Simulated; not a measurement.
TaCo (Pm-3m); field of 500 T on the spins.

```
CELL_PARAMETERS angstrom
3.06840 0.00000 0.00000
0.00000 3.06840 0.00000
0.00000 0.00000 3.06840
ATOMIC_POSITIONS crystal
Ta 0.00000 0.00000 0.00000
Co 0.50000 0.50000 0.50000
```

The source of the geometry is a structure from the Materials Project; atoms and cell stay fixed.

Functional, mesh and filling: PBE, 13×13×13 k mesh, Fermi–Dirac smearing of 0.05 eV. PAW means the program on its default frozen-core files. Site moments are integrated in spheres about the atoms. Start moments (μB): Ta1 0.2, Co2 1.5.

Iteration by iteration:

```tsv
iteration	Harris–Foulkes energy less the last (meV)	density residual (eV)	M (μB)	∫|m| (μB)
1	-951.484	1.1e+01	0.6243	0.6270
2	-506.231	5.7e+00	1.4526	1.4561
3	52.059	2.2e-01	1.2033	1.2101
4	76.573	1.1e-01	1.4120	1.4199
5	60.009	2.7e-02	1.4425	1.4546
6	46.127	2.6e-03	1.5422	1.5547
7	38.114	1.6e-03	1.6099	1.6236
8	27.879	7.2e-05	1.6652	1.6799
9	20.212	8.6e-04	1.6968	1.7125
10	11.718	1.1e-02	1.7270	1.7438
11	-29.496	4.7e-01	1.6711	1.6874
12	5.010	2.5e-04	1.7415	1.7596
13	0.250	2.1e-04	1.7666	1.7882
14	0.029	5.2e-05	1.7728	1.7957
15	0.007	2.0e-05	1.7699	1.7928
16	-0.001	1.0e-05	1.7701	1.7931
17	-0.008	2.6e-07	1.7703	1.7934
18	0.000	2.9e-08	1.7704	1.7935
19	0.000	2.3e-11	1.7704	1.7936
20	0.000	5.6e-12	1.7704	1.7936
```

Site moments (μB): Ta1 0.22, Co2 1.47. Cell moment 1.77 μB.

The runs typed with the search for lower states off end where their start leads. Spin–orbit coupling is left out although heavy atoms are present. None of this fixes the real material's magnetic order: only patterns that fit the cell were computed, at zero temperature, with a functional that can overstate moments.

Cost: the run behind this (2 atoms in its input) took 13 s of wall time on one thread of Arm Neoverse V1, with a peak memory of 0.36 GiB. The command was `dft run input.yaml --threads 1 --pin off --max-ram 3072MiB --backend cpu --events-out ev --progress --plain --runs-dir out`. The host was shared, so the time is rough. The program was a development build.
